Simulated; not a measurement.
Input of a run:

File input.yaml:

```yaml
crystal:
  lattice:
    - [6.6065, 0.0, 0.0]
    - [-3.2505440691, 5.881070261, 0.0]
    - [-1.7331874072, -1.2020717223, 6.3879812794]
  atoms:
    - { symbol: Re, position: [0.2526, 0.6973, 0.5057] }
    - { symbol: Re, position: [0.7474, 0.3027, 0.4943] }
    - { symbol: Re, position: [0.6962, 0.698, 0.5063] }
    - { symbol: Re, position: [0.3038, 0.302, 0.4937] }
    - { symbol: Se, position: [0.0107, 0.8779, 0.2911] }
    - { symbol: Se, position: [0.9893, 0.1221, 0.7089] }
    - { symbol: Se, position: [0.017, 0.638, 0.778] }
    - { symbol: Se, position: [0.983, 0.362, 0.222] }
    - { symbol: Se, position: [0.5125, 0.64, 0.7772] }
    - { symbol: Se, position: [0.4875, 0.36, 0.2228] }
    - { symbol: Se, position: [0.5107, 0.8779, 0.2911] }
    - { symbol: Se, position: [0.4893, 0.1221, 0.7089] }
hamiltonian:
  xc: pbesol
  pseudopotentials: { kind: paw }
  dispersion: d3bj
kpoints:
  mp_grid: { grid: [5, 5, 4] }
scf:
  occupations: { method: fermi_dirac, width: 0.05 }
output:
  forces: true
  stress: true
relax:
  f_tol: 0.01
  max_steps: 40
  cell: { stress_tol: 0.05 }
```

Potentials or basis: built-in PAW.

Launch:

```bash
$ dft run input.yaml --threads 4 --pin off --max-ram 11264MiB --backend cpu --events-out ev --progress --plain --runs-dir out
```

Predict the relaxed cell.

a = 6.554 Å, b = 6.725 Å, c = 6.706 Å, α = 102.38°, β = 103.83°, γ = 119.88°.

Estimate the space group after relaxing (to 0.05 Å).

P-1 (No. 2).

Estimate the relaxed volume.

19.04 Å³/atom.

What does it give for the band gap on the k mesh?

0.82 eV.

Step by step:
```tsv
step	energy change (eV)	largest force (eV/Å)	volume (Å³)
1	0.0000	2.5682	248.19
2	-1.1518	1.1892	234.31
3	-1.2101	1.1755	231.95
4	-1.3417	0.2238	229.42
5	-1.3522	0.0316	230.35
6	-1.3530	0.0132	230.68
7	-1.3536	0.0256	230.79
8	-1.3548	0.0914	230.25
9	-1.3639	0.1942	228.68
10	-1.3694	0.0567	228.83
11	-1.3696	0.0695	228.74
12	-1.3702	0.0033	228.53
13	-1.3686	0.0033	228.53
```

Caveat: odd divisions of the mesh miss points on the zone boundary, where band edges often lie, so the gap on the mesh can be too wide; the plane-wave basis is chosen anew once the cell has moved, so the energies of steps on either side of that aren't comparable; spin-orbit coupling is left out, which moves the levels of the heavy elements; the PAW data sets come from PBE, with cores solved anew for the run's functional, which leaves a small shift of forces and pressure. A k mesh can miss the band edges.

Cost: the PBEsol+D3(BJ) cell relaxation behind this (12 atoms in its input) needed 11 min on 4 threads of Intel Xeon at 2.5 GHz (Skylake/Cascade Lake), with a peak memory of 1.5 GiB. The host was shared, so the time is rough. The program was a development build.
